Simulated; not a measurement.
# CeSb (Fm-3m): elastic constants with LDA

Aim: the elastic constants of CeSb with LDA.

Program: an electronic-structure code. These are calculated values, not measurements. Logs are shortened: lines on timing, memory, paths and dates and some standing lists are left out, and cuts for length are marked.

## Step 1: Starting point

The structure is cubic, space group Fm-3m (No. 225). The conventional cell has a = 6.399 Å, b = 6.399 Å, c = 6.399 Å, α = 90.00°, β = 90.00°, γ = 90.00°. Ce (site symmetry m-3m) has 6 Sb at 3.20 Å as nearest neighbours. Around Sb (site symmetry m-3m) lie 6 Ce at 3.20 Å.

## Step 2: Elastic constants, LDA, collinear spin, ferromagnetic start

Input file input.yaml:

```yaml
crystal:
  lattice:
    - [0.0, 3.1995, 3.1995]
    - [3.1995, 0.0, 3.1995]
    - [3.1995, 3.1995, 0.0]
  atoms:
    - { symbol: Ce, position: [0.0, 0.0, 0.0], spin: 1.0 }
    - { symbol: Sb, position: [0.5, 0.5, 0.5] }
hamiltonian:
  xc: lda
  pseudopotentials: { kind: paw }
magnetization:
  spin_polarized: true
kpoints:
  mp_grid: { grid: [5, 5, 5] }
scf:
  occupations: { method: fermi_dirac, width: 0.05 }
output:
  forces: true
  stress: true
elastic:
  mode: relaxed_ion
  stencil: two_point
```

Potentials or basis: built-in PAW.

Command:

```bash
$ dft run input.yaml --threads 2 --pin off --max-ram 5632MiB --backend cpu --events-out ev --progress --plain --runs-dir out
```

What it wrote:

```text
Warning: RAYON_NUM_THREADS=2 ignored (pool sized by the plan → 2); use --threads N
band count auto-derived: 24 (N_el = 27.0; filled up to band 14; 18 by the electrons, moments and atoms)
Engine: dft, aarch64-unknown-linux-gnu
Pseudopotentials: kind: paw
Pseudopotential: Ce, paw, valence charge 12, recommended cutoff 420 eV (normal), Ce.paw
Pseudopotential: Sb, paw, valence charge 15, recommended cutoff 420 eV (normal), Sb.paw
Functional definition: SPW92
  exchange = slater_x
  correlation = pw_c
Crystal: 2 atoms, lattice volume = 65.505 Å³
Basis set: ecut = 420 eV, 1243 PW (Γ)
Bands: 24, of which v1, the nominal top of the filled ones, is band 14 counted from 1 (13 counted from 0)
Symmetry: 48 space group operations
Space group: Fm-3m (ITA 225), of the structure as read, at distance tolerance 4.0e-5 Å
Magnetic group: BNS 225.116 (UNI 1618), of the structure as read, at distance tolerance 4.0e-5 Å
k-points: 10 of 125
Non-local potential: Ce, projectors of the file, l = 0: 3, l = 1: 2, l = 2: 2, l = 3: 3
Non-local potential: Sb, projectors of the file, l = 0: 2, l = 1: 2, l = 2: 2, l = 3: 2
PAW form: soft (Blöchl's): semilocal exchange-correlation on the pseudo side does not see the compensation charge
PAW frozen core: Ce, regenerated for the run's functional, and the local potential with it (the file was generated under x = pbe(κ = 0.804, μ = 0.2195149727645171), c = pbe(β = 0.06672455060314922))
PAW frozen core: Sb, regenerated for the run's functional, and the local potential with it (the file was generated under x = pbe(κ = 0.804, μ = 0.2195149727645171), c = pbe(β = 0.06672455060314922))
PAW one-centre angular grid: Ce, 590 points (default); XC on 64 Gauss nodes
PAW one-centre angular grid: Sb, 590 points (default); XC on 64 Gauss nodes
Initial density: superposition of atomic densities (chi_scale 0.1, normalization cell, long waves kept (reshape's long-wave potential 0.00 eV rms))
Starting moments: Σ|m| = 1 μB on 1 of 2 sites
Initial wavefunctions: pseudopotential atomic-orbital guess
Functional: x = slater, c = lda
SCF 1 converged in 11 iterations: F = -12735.308561 eV  dr2 = 1.26e-8
a single point of the input's cell can leave the moments in the input for a lower state (scf.lower_state_search): this run first made a single point of its cell. This run's own SCFs start from the density of the state that the single point found, with the moments in the input. The single point stayed on the moments in the input.
Initial density: read from a saved state, or passed on in memory by an earlier SCF of this step, an earlier step, the calling program or the single point that the run made first
Stability of the state it starts from, as read at its close in the collinear treatment: not read negative (Ritz values of 1 − χ₀K, real part plus size of imaginary part, from 0.81 to 0.94, by its mixing steps under the symmetry group of the SCF that read it); its run was given moments
Starting moments: Σ|m| = 1 μB on 1 of 2 sites; this step starts from the density that it was given
iter 1 solved again at ethr=1.87e-7 eV; its pass at ethr=3.10e-3 eV (dr2=5.06e-5 eV) is discarded
[... 89 lines left out ...]
Fermi energy:    10.370829 eV
--- Per-component energies (eV) ---
  E_band       = -202.736655
  E_kinetic    = 576.929445
  E_local      = -2120.723720  (includes V_loc(G=0)·N_el)
  E_nonlocal   = 333.196219
  E_hartree    = 909.129086
  E_xc         = -358.042154
  E_vxc        = -342.840231  (∫ρ·V_xc dr)
  E_paw        = -9731.772410  (= ΣΔE_a)
  E_vpaw       = -467.556538  (= ΣTr[D̂ρ^β])
  E_aug_tail   = -0.000002  (compensation charges beyond the density's cutoff)
  E_ewald      = -2344.941360
  E_core_change = 0.994174  (= ΣΔE_core)
  E_smearing   = -0.077837  (= −TS)
  E_closure    = 0.000000  (closes the sum)
  Σ components = -12735.308561   (vs F -12735.308561, Δ=0.00e0)
--- Forces (eV/Å), atoms counted from 1 ---
  atom   1  Ce    -0.00000000    -0.00000000    -0.00000000
  atom   2  Sb     0.00000000    -0.00000000    -0.00000000
  max |Σ_I F_I| component: 4.63e-29 eV/Å
--- Stress (GPa, compression-positive) ---
       -4.470265      -0.000000       0.000000
       -0.000000      -4.470265      -0.000000
        0.000000      -0.000000      -4.470265
  P = ⅓ Tr σ = -4.4703 GPa (-44.703 kbar)
--- Band table (eV; the first three rows and the last of 20) ---
  k-point 0 ↑: bands = ["-24.5162", "-17.6043", "-17.6043", "-17.5722", "-17.5722", "-17.5722", "-7.1767", "-7.1767", "-7.1767", "0.8677", "9.6850", "9.6850", "9.6850", "10.3709", "10.6143", "10.6143", "10.6143", "11.2037", "11.2037", "11.2037", "11.9378", "11.9378", "11.9806", "11.9806"]
  k-point 1 ↑: bands = ["-24.5107", "-17.6053", "-17.6053", "-17.5720", "-17.5715", "-17.5715", "-7.2866", "-7.1775", "-7.1775", "1.2775", "8.5424", "9.1592", "9.1592", "10.3324", "10.5266", "10.5266", "10.6168", "10.6679", "10.7445", "10.7445", "11.8524", "11.8524", "12.2352", "14.2817"]
  k-point 2 ↑: bands = ["-24.5019", "-17.6068", "-17.6068", "-17.5716", "-17.5704", "-17.5704", "-7.4537", "-7.1786", "-7.1786", "2.0694", "6.9044", "8.4381", "8.4381", "10.3707", "10.4640", "10.4640", "10.5630", "10.5630", "10.5795", "10.6208", "12.9471", "12.9471", "13.0812", "15.0586"]
  k-point 9 ↓: bands = ["-24.1225", "-17.6116", "-17.6064", "-17.5775", "-17.5761", "-17.5747", "-7.0831", "-7.0078", "-6.9423", "1.8360", "7.8580", "8.6591", "8.7320", "10.7834", "10.9130", "10.9896", "11.0000", "11.0471", "11.1146", "11.1555", "12.4562", "13.3171", "13.9349", "14.2300"]
--- Elastic constants: 2 strain directions × 2 members + reference (group order 48) ---
  dense FFT box of the reference and of every strained cell: 32×32×32
  strains applied: 11, 23; error gains: componentwise 1.00 (the most a stress slope's error grows in a printed constant), spectral 1.73 (1 for all six strains in a standard setting)
  C = ∂σ_k/∂η_j (tension-positive GPa; Voigt order 11 22 33 23 13 12):
       119.107      4.026      4.026      0.000     -0.000     -0.000
         4.026    119.107      4.026      0.000     -0.000      0.000
         4.026      4.026    119.107      0.000      0.000      0.000
         0.000     -0.000     -0.000     19.081     -0.000     -0.000
        -0.000      0.000      0.000      0.000     19.081      0.000
        -0.000      0.000     -0.000     -0.000     -0.000     19.081
  reference stress σ⁰ (GPa):      4.470      4.470      4.470      0.000     -0.000      0.000
  C* (energy form; C + prestress term) asymmetry max|C*_kj − C*_jk| = 3.553e-15 GPa — a small one proves nothing (zero by symmetry where the batch's group is 432, −43m or m−3m); a large one is finite-difference/SCF noise where every solve meets its electron count
  moduli (Voigt/Reuss/Hill, GPa): K = 42.39/42.39/42.39   G = 34.47/26.04/30.25   E = 73.32   ν = 0.212
  mechanically stable: yes (min eigenvalue of sym C = 19.08 GPa)
  strain η (Voigt 11):  stress-route row diagonal C_11 = 119.11 GPa, energy-path curvature d²(F+E_count+ΔE)/dδ²/Ω₀ = 119.02 GPa
         δ    σ_11 (GPa)             F (eV)   n_scf  n_hpsi   n_pw
    -2.000e-3       4.2289      -12735.3121176      12   18445   1296   relax 0 steps, max|allowed force component| 2.52e-29 eV/Å
     2.000e-3       4.7053      -12735.3048184       8   14694   1307   relax 0 steps, max|allowed force component| 6.71e-30 eV/Å
  strain η (Voigt 23):  stress-route row diagonal C_44 = 19.08 GPa, energy-path curvature d²(F+E_count+ΔE)/dδ²/Ω₀ = 16.79 GPa
         δ    σ_23 (GPa)             F (eV)   n_scf  n_hpsi   n_pw
    -2.000e-3      -0.0382      -12735.3085574      12   30257   1301   relax 0 steps, max|allowed force component| 4.02e-29 eV/Å
     2.000e-3       0.0382      -12735.3085574       8   23512   1301   relax 0 steps, max|allowed force component| 8.20e-29 eV/Å
```

Run time: 14 s. Hardware: 2 threads of Arm Neoverse V1, shared host; peak memory 0.41 GiB.

Results:

```
Free energy            : -12735.3086 eV
Pressure               : -4.5 GPa
Band gap on the k mesh : none (metal or under the smearing width)
Net moment             : 0.89 μB per cell
Absolute moment        : 0.95 μB per cell
Site moments           : Ce +0.82; Sb -0.03 μB
```

Caveat: the cell is more than 3 GPa from zero pressure, which shifts response properties; the magnetic or orbital state may not be the lowest; this version of the program is known to err on some quantities of such runs, which are left out of the summary and shouldn't be taken from the log; spin-orbit coupling is left out, which moves the levels of the heavy elements; without U or exact exchange the f levels are misplaced, which can close gaps and shift moments and volumes; the PAW data sets come from PBE, with cores solved anew for the run's functional, which leaves a small shift of forces and pressure.
